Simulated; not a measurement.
Deforming BeSe

```xyz
2
Lattice="0.0000 2.5350 2.5350 2.5350 0.0000 2.5350 2.5350 2.5350 0.0000" Properties=species:S:1:pos:R:3 pbc="T T T"
Be    0.0000    0.0000    0.0000
Se    3.8025    3.8025    3.8025
```

Atom numbers follow the list: Be1, Se2.

The geometry is COD entry 9008837, unchecked; take it as a test cell. It differs from other determinations.

The calculation used DFT, PBE, all-electron PAW with datasets made for the crystal, scalar-relativistic.

The runs use a Γ-centred 10×10×10 k mesh, Fermi–Dirac smearing of 0.03 eV, cutoff 220 eV (chosen by the program for this cell), no spin polarisation.

The unchanged cell is at 5.34 GPa, so energy changes include a term −P ΔV where the volume moves.

Semilocal functionals give too small gaps.

x, y and z are the Cartesian axes of the cell as listed; fractional coordinates follow a strain, and an engineering shear is twice the off-diagonal strain component.

Vzz stands for the principal value of largest size of the field-gradient tensor, whatever its axis.

**Question.** One change gave: energy change +12 meV/atom; stress change (xx, yy, zz, yz, xz, xy) 0.32, 0.32, 0.32, -2.62, -2.62, -2.62 GPa, compression positive; change of the force on Be1 (-0.140, -0.140, -0.140) eV/Å; Vzz in 10²¹ V/m²: Be1 0 → 0.12 (η = 0.00), Se2 0 → 2.77 (η = 0.00); gap on the k mesh 2.54 → 2.44 eV. Which change was it?
A. equal xy, yz and zx engineering shear strains of +1 %
B. xy engineering shear strain of -1.5 %
C. equal xy, yz and zx engineering shear strains of -1 %
D. equal xy, yz and zx engineering shear strains of +2 %
E. x and y strained by -1 %, z held
F. equal xy, yz and zx engineering shear strains of -3 %
G. equal xy, yz and zx engineering shear strains of -2 %
H. atom 1 (Be) moved by (0.0566, 0.0566, 0.0000) Å
I. equal xy, yz and zx engineering shear strains of +3 %

**Answer.** I. For x and y strained by -1 %, z held: energy change +13 meV/atom; stress change (xx, yy, zz, yz, xz, xy) 2.27, 2.27, 1.42, 0.00, 0.00, 0.00 GPa, compression positive; Vzz in 10²¹ V/m²: Be1 0 → -0.01 (η = 0.00), Se2 0 → 0.44 (η = 0.00); gap on the k mesh 2.54 → 2.44 eV. For xy engineering shear strain of -1.5 %: energy change +1 meV/atom; stress change (xx, yy, zz, yz, xz, xy) 0.03, 0.03, 0.02, 0.00, 0.00, 1.38 GPa, compression positive; change of the force on Be1 (0.000, 0.000, 0.086) eV/Å; Vzz in 10²¹ V/m²: Be1 0 → -0.03 (η = 0.98), Se2 0 → -0.72 (η = 0.98); gap on the k mesh 2.54 → 2.50 eV. For atom 1 (Be) moved by (0.0566, 0.0566, 0.0000) Å: energy change +14 meV/atom; stress change (xx, yy, zz, yz, xz, xy) 0.23, 0.23, 0.37, -1.60, -1.60, 0.31 GPa, compression positive; change of the force on Be1 (-0.486, -0.486, 0.092) eV/Å; Vzz in 10²¹ V/m²: Be1 0 → -0.13 (η = 0.96), Se2 0 → -0.56 (η = 0.39); gap on the k mesh 2.54 → 2.26 eV. For equal xy, yz and zx engineering shear strains of -2 %: energy change +6 meV/atom; stress change (xx, yy, zz, yz, xz, xy) 0.15, 0.15, 0.15, 1.92, 1.92, 1.92 GPa, compression positive; change of the force on Be1 (0.130, 0.130, 0.130) eV/Å; Vzz in 10²¹ V/m²: Be1 0 → -0.08 (η = 0.00), Se2 0 → -1.95 (η = 0.00); gap on the k mesh 2.54 → 2.45 eV. For equal xy, yz and zx engineering shear strains of +1 %: energy change +1 meV/atom; stress change (xx, yy, zz, yz, xz, xy) 0.04, 0.04, 0.04, -0.90, -0.90, -0.90 GPa, compression positive; change of the force on Be1 (-0.053, -0.053, -0.053) eV/Å; Vzz in 10²¹ V/m²: Be1 0 → 0.04 (η = 0.00), Se2 0 → 0.94 (η = 0.00); gap on the k mesh 2.54 → 2.51 eV. For equal xy, yz and zx engineering shear strains of -3 %: energy change +14 meV/atom; stress change (xx, yy, zz, yz, xz, xy) 0.34, 0.34, 0.34, 2.94, 2.94, 2.94 GPa, compression positive; change of the force on Be1 (0.208, 0.208, 0.208) eV/Å; Vzz in 10²¹ V/m²: Be1 0 → -0.12 (η = 0.00), Se2 0 → -2.96 (η = 0.00); gap on the k mesh 2.54 → 2.41 eV. For equal xy, yz and zx engineering shear strains of -1 %: energy change +1 meV/atom; stress change (xx, yy, zz, yz, xz, xy) 0.04, 0.04, 0.04, 0.94, 0.94, 0.94 GPa, compression positive; change of the force on Be1 (0.061, 0.061, 0.061) eV/Å; Vzz in 10²¹ V/m²: Be1 0 → -0.04 (η = 0.00), Se2 0 → -0.96 (η = 0.00); gap on the k mesh 2.54 → 2.49 eV. For equal xy, yz and zx engineering shear strains of +2 %: energy change +6 meV/atom; stress change (xx, yy, zz, yz, xz, xy) 0.14, 0.14, 0.14, -1.78, -1.78, -1.78 GPa, compression positive; change of the force on Be1 (-0.100, -0.100, -0.100) eV/Å; Vzz in 10²¹ V/m²: Be1 0 → 0.08 (η = 0.00), Se2 0 → 1.87 (η = 0.00); gap on the k mesh 2.54 → 2.48 eV.

**Question.** What force constant does this one finite step give for Be1 along its displacement (all its periodic images move with it)?

**Answer.** k = −ΔF·u/|u|² = 8.58 eV/Å², so the force pulls the atom back.

Cost: 10 timed runs behind this (inputs of 2 atoms) took 4.6 to 15 s of wall time each (median 6.8 s), on one thread of various Intel Xeon processors (where recorded). Some hosts were shared, and the program was a development build.
